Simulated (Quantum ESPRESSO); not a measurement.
# Li2S (Fm-3m) in Quantum ESPRESSO: further runs

The runs below take Li2S through Wannier functions, phonons and Raman activities, phonons, with PBEsol.

Program: Quantum ESPRESSO 7.5. These are calculated values, not measurements. Logs are shortened: lines on timing, memory, paths and dates and some standing lists are left out, and cuts for length are marked.

**1. The crystal as given**

The structure is cubic, space group Fm-3m (No. 225). The conventional cell has a = 5.689 Å, b = 5.689 Å, c = 5.689 Å, α = 90.00°, β = 90.00°, γ = 90.00°. Around S (site symmetry m-3m) lie 8 Li at 2.46 Å. Li (site symmetry -43m) has 4 S at 2.46 Å as nearest neighbours.

**2. Wannier functions, PBEsol**

pw.in

```
&CONTROL
  calculation = 'scf'
  prefix = 'pwscf'
  outdir = './tmp'
  pseudo_dir = './pseudo'
  tprnfor = .true.
  tstress = .true.
  disk_io = 'low'
/
&SYSTEM
  ibrav = 0
  nat = 3
  ntyp = 2
  ecutwfc = 45
  ecutrho = 360
  nbnd = 12
  occupations = 'smearing'
  smearing = 'fd'
  degauss = 0.00367493
/
&ELECTRONS
  conv_thr = 6d-10
  electron_maxstep = 120
  mixing_beta = 0.5
/
ATOMIC_SPECIES
S     32.0600 s_pbesol_v1.4.uspp.F.UPF
Li     6.9400 li_pbesol_v1.4.uspp.F.UPF
CELL_PARAMETERS angstrom
   0.0000000000    2.8445000000    2.8445000000
   2.8445000000    0.0000000000    2.8445000000
   2.8445000000    2.8445000000    0.0000000000
ATOMIC_POSITIONS crystal
S      0.0000000000    0.0000000000    0.0000000000
Li     0.7500000000    0.7500000000    0.7500000000
Li     0.2500000000    0.2500000000    0.2500000000
K_POINTS automatic
5 5 5 0 0 0
```

nscf.in

```
&CONTROL
  calculation = 'nscf'
  prefix = 'pwscf'
  outdir = './tmp'
  pseudo_dir = './pseudo'
  disk_io = 'low'
/
&SYSTEM
  ibrav = 0
  nat = 3
  ntyp = 2
  ecutwfc = 45
  ecutrho = 360
  nbnd = 15
  occupations = 'smearing'
  smearing = 'fd'
  degauss = 0.00367493
  nosym = .true.
  noinv = .true.
/
&ELECTRONS
  conv_thr = 1d-09
  electron_maxstep = 120
  mixing_beta = 0.5
  diago_full_acc = .true.
/
ATOMIC_SPECIES
S     32.0600 s_pbesol_v1.4.uspp.F.UPF
Li     6.9400 li_pbesol_v1.4.uspp.F.UPF
CELL_PARAMETERS angstrom
   0.0000000000    2.8445000000    2.8445000000
   2.8445000000    0.0000000000    2.8445000000
   2.8445000000    2.8445000000    0.0000000000
ATOMIC_POSITIONS crystal
S      0.0000000000    0.0000000000    0.0000000000
Li     0.7500000000    0.7500000000    0.7500000000
Li     0.2500000000    0.2500000000    0.2500000000
K_POINTS crystal
125
  0.00000000   0.00000000   0.00000000 8.00000000e-03
  0.00000000   0.00000000   0.20000000 8.00000000e-03
  0.00000000   0.00000000   0.40000000 8.00000000e-03
  0.00000000   0.00000000   0.60000000 8.00000000e-03
  0.00000000   0.00000000   0.80000000 8.00000000e-03
  0.00000000   0.20000000   0.00000000 8.00000000e-03
[... 117 lines left out ...]
  0.80000000   0.80000000   0.60000000 8.00000000e-03
  0.80000000   0.80000000   0.80000000 8.00000000e-03
```

pw2wan.in

```
&INPUTPP
  prefix = 'pwscf'
  outdir = './tmp'
  seedname = 'w'
  write_mmn = .true.
  write_amn = .true.
  scdm_proj = .true.
  scdm_entanglement = 'erfc'
  scdm_mu = 8.76
  scdm_sigma = 2
/
```

bands.in

```
&CONTROL
  calculation = 'bands'
  prefix = 'pwscf'
  outdir = './tmp'
  pseudo_dir = './pseudo'
  disk_io = 'low'
/
&SYSTEM
  ibrav = 0
  nat = 3
  ntyp = 2
  ecutwfc = 45
  ecutrho = 360
  nbnd = 15
  occupations = 'smearing'
  smearing = 'fd'
  degauss = 0.00367493
/
&ELECTRONS
  conv_thr = 1d-08
  electron_maxstep = 120
  mixing_beta = 0.5
  diago_full_acc = .true.
/
ATOMIC_SPECIES
S     32.0600 s_pbesol_v1.4.uspp.F.UPF
Li     6.9400 li_pbesol_v1.4.uspp.F.UPF
CELL_PARAMETERS angstrom
   0.0000000000    2.8445000000    2.8445000000
   2.8445000000    0.0000000000    2.8445000000
   2.8445000000    2.8445000000    0.0000000000
ATOMIC_POSITIONS crystal
S      0.0000000000    0.0000000000    0.0000000000
Li     0.7500000000    0.7500000000    0.7500000000
Li     0.2500000000    0.2500000000    0.2500000000
K_POINTS crystal
77
  0.00000000   0.00000000   0.00000000 1
  0.04166700   0.00000000   0.04166700 1
  0.08333300   0.00000000   0.08333300 1
  0.12500000   0.00000000   0.12500000 1
  0.16666700   0.00000000   0.16666700 1
  0.20833300   0.00000000   0.20833300 1
[... 69 lines left out ...]
  0.53125000   0.06250000   0.53125000 1
  0.50000000   0.00000000   0.50000000 1
```

w.win

```
num_wann = 6
num_bands = 13
auto_projections = true
dis_num_iter = 0
num_iter = 400
conv_tol = 1.0d-9
conv_window = 4
num_print_cycles = 40
fermi_energy = 4.0018
bands_plot = true
write_hr = true
mp_grid = 5 5 5
exclude_bands = 1-2
begin unit_cell_cart
ang
  0.0000000000   2.8445000000   2.8445000000
  2.8445000000   0.0000000000   2.8445000000
  2.8445000000   2.8445000000   0.0000000000
end unit_cell_cart
begin atoms_frac
S    0.0000000000   0.0000000000   0.0000000000
Li   0.7500000000   0.7500000000   0.7500000000
Li   0.2500000000   0.2500000000   0.2500000000
end atoms_frac
begin kpoint_path
G   0.0000000000   0.0000000000   0.0000000000  X   0.5000000000   0.0000000000   0.5000000000
X   0.5000000000   0.0000000000   0.5000000000  W   0.5000000000   0.2500000000   0.7500000000
W   0.5000000000   0.2500000000   0.7500000000  K   0.3750000000   0.3750000000   0.7500000000
K   0.3750000000   0.3750000000   0.7500000000  G   0.0000000000   0.0000000000   0.0000000000
G   0.0000000000   0.0000000000   0.0000000000  L   0.5000000000   0.5000000000   0.5000000000
L   0.5000000000   0.5000000000   0.5000000000  U   0.6250000000   0.2500000000   0.6250000000
U   0.6250000000   0.2500000000   0.6250000000  W   0.5000000000   0.2500000000   0.7500000000
W   0.5000000000   0.2500000000   0.7500000000  L   0.5000000000   0.5000000000   0.5000000000
L   0.5000000000   0.5000000000   0.5000000000  K   0.3750000000   0.3750000000   0.7500000000
U   0.6250000000   0.2500000000   0.6250000000  X   0.5000000000   0.0000000000   0.5000000000
end kpoint_path
bands_num_points = 12
begin kpoints
  0.00000000   0.00000000   0.00000000
  0.00000000   0.00000000   0.20000000
  0.00000000   0.00000000   0.40000000
  0.00000000   0.00000000   0.60000000
  0.00000000   0.00000000   0.80000000
  0.00000000   0.20000000   0.00000000
[... 117 lines left out ...]
  0.80000000   0.80000000   0.60000000
  0.80000000   0.80000000   0.80000000
end kpoints
```

Potentials or basis: GBRV 1.5 PBEsol.

Launch:

```console
$ OMP_NUM_THREADS=1 pw.x -in pw.in > pw.out
$ OMP_NUM_THREADS=1 pw.x -in nscf.in > nscf.out
$ wannier90.x -pp w
$ OMP_NUM_THREADS=1 pw2wannier90.x -in pw2wan.in > pw2wan.out
$ wannier90.x w
$ OMP_NUM_THREADS=1 pw.x -in bands.in > bands.out
```

pw.out:

```text
This program is part of the open-source Quantum ESPRESSO suite
     for quantum simulation of materials; please cite
[... 9 lines left out ...]
     --------------------
     sticks:   dense  smooth     PW     G-vecs:    dense   smooth      PW
     Sum        1417     721    211                35749    12627    2109

     Using Slab Decomposition

     bravais-lattice index     =            0
     lattice parameter (alat)  =       7.6019  a.u.
     unit-cell volume          =     310.6307 (a.u.)^3
     number of atoms/cell      =            3
     number of atomic types    =            2
     number of electrons       =        12.00
     number of Kohn-Sham states=           12
     kinetic-energy cutoff     =      45.0000  Ry
     charge density cutoff     =     360.0000  Ry
     scf convergence threshold =      6.0E-10
     mixing beta               =       0.5000
     number of iterations used =            8  plain     mixing
     Exchange-correlation= SLA  PW   PSX  PSC
                           (   1   4  10   8   0   0   0)

     celldm(1)=   7.601859  celldm(2)=   0.000000  celldm(3)=   0.000000
     celldm(4)=   0.000000  celldm(5)=   0.000000  celldm(6)=   0.000000

     crystal axes: (cart. coord. in units of alat)
               a(1) = (   0.000000   0.707107   0.707107 )
               a(2) = (   0.707107   0.000000   0.707107 )
               a(3) = (   0.707107   0.707107   0.000000 )

     reciprocal axes: (cart. coord. in units 2 pi/alat)
               b(1) = ( -0.707107  0.707107  0.707107 )
               b(2) = (  0.707107 -0.707107  0.707107 )
               b(3) = (  0.707107  0.707107 -0.707107 )

     PseudoPot. # 1 for S  read from file:
     s_pbesol_v1.4.uspp.F.UPF
     Pseudo is Ultrasoft + core correction, Zval =  6.0
     Generated by new atomic code, or converted to UPF format
     Using radial grid of  907 points,  6 beta functions with:
                l(1) =   0
                l(2) =   0
                l(3) =   1
                l(4) =   1
                l(5) =   2
                l(6) =   2
     Q(r) pseudized with  8 coefficients,  rinner =    1.300   1.300   1.300
                                                       1.300   1.300

     PseudoPot. # 2 for Li read from file:
     li_pbesol_v1.4.uspp.F.UPF
     Pseudo is Ultrasoft, Zval =  3.0
     Generated by new atomic code, or converted to UPF format
     Using radial grid of  751 points,  5 beta functions with:
                l(1) =   0
                l(2) =   0
                l(3) =   0
                l(4) =   1
                l(5) =   1
     Q(r) pseudized with 10 coefficients,  rinner =    1.150   1.150   1.150

     atomic species   valence    mass     pseudopotential
     S                 6.00    32.06000     S ( 1.00)
     Li                3.00     6.94000     Li( 1.00)

     48 Sym. Ops., with inversion, found

   Cartesian axes

     site n.     atom                  positions (alat units)
         1        S      tau(   1) = (   0.0000000   0.0000000   0.0000000  )
         2        Li     tau(   2) = (   1.0606602   1.0606602   1.0606602  )
         3        Li     tau(   3) = (   0.3535534   0.3535534   0.3535534  )

     number of k points=    10  Fermi-Dirac smearing, width (Ry)=  0.0037
                       cart. coord. in units 2pi/alat
        k(    1) = (   0.0000000   0.0000000   0.0000000), wk =   0.0160000
        k(    2) = (   0.1414214   0.1414214  -0.1414214), wk =   0.1280000
        k(    3) = (   0.2828427   0.2828427  -0.2828427), wk =   0.1280000
        k(    4) = (   0.2828427  -0.0000000   0.0000000), wk =   0.0960000
        k(    5) = (   0.4242641   0.1414214  -0.1414214), wk =   0.3840000
        k(    6) = (  -0.1414214  -0.4242641   0.4242641), wk =   0.3840000
        k(    7) = (   0.0000000  -0.2828427   0.2828427), wk =   0.1920000
        k(    8) = (   0.5656854  -0.0000000   0.0000000), wk =   0.0960000
        k(    9) = (   0.0000000  -0.5656854   0.5656854), wk =   0.1920000
        k(   10) = (  -0.1414214  -0.4242641   0.7071068), wk =   0.3840000

     Dense  grid:    35749 G-vectors     FFT dimensions: (  45,  45,  45)

     Smooth grid:    12627 G-vectors     FFT dimensions: (  36,  36,  36)

     Initial potential from superposition of free atoms

     starting charge      11.0983, renormalised to      12.0000
     Starting wfcs are   14 randomized atomic wfcs

     Self-consistent Calculation

     iteration #  1     ecut=    45.00 Ry     beta= 0.50
     Davidson diagonalization with overlap
     ethr =  1.00E-02,  avg # of iterations =  5.0

     Threshold (ethr) on eigenvalues was too large:
     Diagonalizing with lowered threshold

     Davidson diagonalization with overlap
     ethr =  6.64E-04,  avg # of iterations =  1.7

     total energy              =     -53.05525505 Ry
     estimated scf accuracy    <       0.08122681 Ry

     iteration #  2     ecut=    45.00 Ry     beta= 0.50
     Davidson diagonalization with overlap
     ethr =  6.77E-04,  avg # of iterations =  1.0

     total energy              =     -53.04703477 Ry
     estimated scf accuracy    <       0.01615518 Ry

     iteration #  3     ecut=    45.00 Ry     beta= 0.50
     Davidson diagonalization with overlap
     ethr =  1.35E-04,  avg # of iterations =  2.2

     total energy              =     -53.04928221 Ry
     estimated scf accuracy    <       0.00008574 Ry

     iteration #  4     ecut=    45.00 Ry     beta= 0.50
     Davidson diagonalization with overlap
     ethr =  7.14E-07,  avg # of iterations =  8.7

     total energy              =     -53.04958007 Ry
     estimated scf accuracy    <       0.00005132 Ry

     iteration #  5     ecut=    45.00 Ry     beta= 0.50
     Davidson diagonalization with overlap
     ethr =  4.28E-07,  avg # of iterations =  2.2

     total energy              =     -53.04954488 Ry
     estimated scf accuracy    <       0.00007787 Ry

     iteration #  6     ecut=    45.00 Ry     beta= 0.50
     Davidson diagonalization with overlap
     ethr =  4.28E-07,  avg # of iterations =  1.3

     total energy              =     -53.04954806 Ry
     estimated scf accuracy    <       0.00000122 Ry

     iteration #  7     ecut=    45.00 Ry     beta= 0.50
     Davidson diagonalization with overlap
     ethr =  1.02E-08,  avg # of iterations =  3.9
[... 25 lines left out ...]
     iteration # 11     ecut=    45.00 Ry     beta= 0.50
     Davidson diagonalization with overlap
     ethr =  3.18E-11,  avg # of iterations =  1.0

     total energy              =     -53.04954927 Ry
     estimated scf accuracy    <          5.2E-09 Ry

     iteration # 12     ecut=    45.00 Ry     beta= 0.50
     Davidson diagonalization with overlap
     ethr =  3.18E-11,  avg # of iterations =  1.0

     total energy              =     -53.04954927 Ry
     estimated scf accuracy    <          1.4E-09 Ry

     iteration # 13     ecut=    45.00 Ry     beta= 0.50
     Davidson diagonalization with overlap
     ethr =  1.19E-11,  avg # of iterations =  1.1

     total energy              =     -53.04954927 Ry
     estimated scf accuracy    <          1.4E-09 Ry

     iteration # 14     ecut=    45.00 Ry     beta= 0.50
     Davidson diagonalization with overlap
     ethr =  1.19E-11,  avg # of iterations =  1.0

     total energy              =     -53.04954927 Ry
     estimated scf accuracy    <          1.2E-09 Ry

     iteration # 15     ecut=    45.00 Ry     beta= 0.50
     Davidson diagonalization with overlap
     ethr =  9.96E-12,  avg # of iterations =  1.2

     End of self-consistent calculation

          k = 0.0000 0.0000 0.0000 (  1591 PWs)   bands (ev):

   -41.2617 -41.2154  -8.7809   2.2480   2.2480   2.2480   6.3688   8.3859
     8.3859   8.3859  13.3070  13.3071

          k = 0.1414 0.1414-0.1414 (  1576 PWs)   bands (ev):

   -41.2570 -41.2195  -8.6420   0.9635   2.0452   2.0452   7.2321   8.8581
     8.8581   9.2218  11.9621  11.9621

          k = 0.2828 0.2828-0.2828 (  1586 PWs)   bands (ev):

   -41.2449 -41.2306  -8.3882  -0.4787   1.7724   1.7724   8.1093   8.7962
     8.7962  10.3538  13.4119  13.4119

          k = 0.2828-0.0000 0.0000 (  1571 PWs)   bands (ev):

   -41.2559 -41.2203  -8.5976   1.2205   1.6437   1.6437   7.1376   8.6733
     9.5749   9.5749  10.8464  13.9375

          k = 0.4243 0.1414-0.1414 (  1590 PWs)   bands (ev):

   -41.2478 -41.2276  -8.3808   0.0318   1.3410   1.3414   7.2398   9.6100
     9.7463  10.0621  12.4812  14.7547

          k =-0.1414-0.4243 0.4243 (  1572 PWs)   bands (ev):

   -41.2390 -41.2360  -8.2860  -0.4145   0.9802   1.4872   7.8394   9.3357
     9.8055  11.2247  12.7695  13.1043

          k = 0.0000-0.2828 0.2828 (  1580 PWs)   bands (ev):

   -41.2503 -41.2254  -8.4621   0.2521   1.1867   1.9194   8.2170   8.7281
     9.7443   9.9791  10.4884  14.4620

          k = 0.5657-0.0000 0.0000 (  1596 PWs)   bands (ev):

   -41.2466 -41.2283  -8.2729   0.1874   0.9052   0.9052   5.7556   9.1627
    12.1450  12.1450  13.3051  15.9622

          k = 0.0000-0.5657 0.5657 (  1596 PWs)   bands (ev):

   -41.2421 -41.2326  -8.2111   0.1720   0.2978   0.9781   6.3419   9.8992
    11.9771  12.1044  13.0028  13.3820

          k =-0.1414-0.4243 0.7071 (  1586 PWs)   bands (ev):

   -41.2412 -41.2336  -8.2403   0.0063   0.5949   0.9517   7.4391   9.3988
    10.3619  12.3197  12.5503  13.4641

     the Fermi energy is     3.7257 ev

!    total energy              =     -53.04954927 Ry
     estimated scf accuracy    <          2.7E-10 Ry
     smearing contrib. (-TS)   =      -0.00000000 Ry
     internal energy E=F+TS    =     -53.04954927 Ry

     The total energy is F=E-TS. E is the sum of the following terms:
     one-electron contribution =     -17.35744759 Ry
     hartree contribution      =       9.64824395 Ry
     xc contribution           =     -15.11546848 Ry
     ewald contribution        =     -30.22487716 Ry

     convergence has been achieved in  15 iterations

     Forces acting on atoms (cartesian axes, Ry/au):

     atom    1 type  1   force =    -0.00000000    0.00000000   -0.00000000
     atom    2 type  2   force =    -0.00000000   -0.00000000    0.00000000
     atom    3 type  2   force =     0.00000000    0.00000000   -0.00000000

     Total force =     0.000000     Total SCF correction =     0.000000

     Computing stress (Cartesian axis) and pressure

          total   stress  (Ry/bohr**3)                   (kbar)     P=       -7.29
  -0.00004956   0.00000000  -0.00000000           -7.29        0.00       -0.00
   0.00000000  -0.00004956   0.00000000            0.00       -7.29        0.00
   0.00000000   0.00000000  -0.00004956            0.00        0.00       -7.29

=------------------------------------------------------------------------------=
   JOB DONE.
=------------------------------------------------------------------------------=
```

It took 2.5 min on 1 thread of Arm Neoverse V1, shared host; peak memory 0.17 GiB.

The run converged, but a check on its numbers failed (symmetry, net force, bounds or a known fault of this set-up), so they aren't taken as properties of the crystal.

Caveat: the set of functions is too small for the bands in its window; the mesh misses the band edges, which the band path finds closer together.

[end of part 1 of 3]
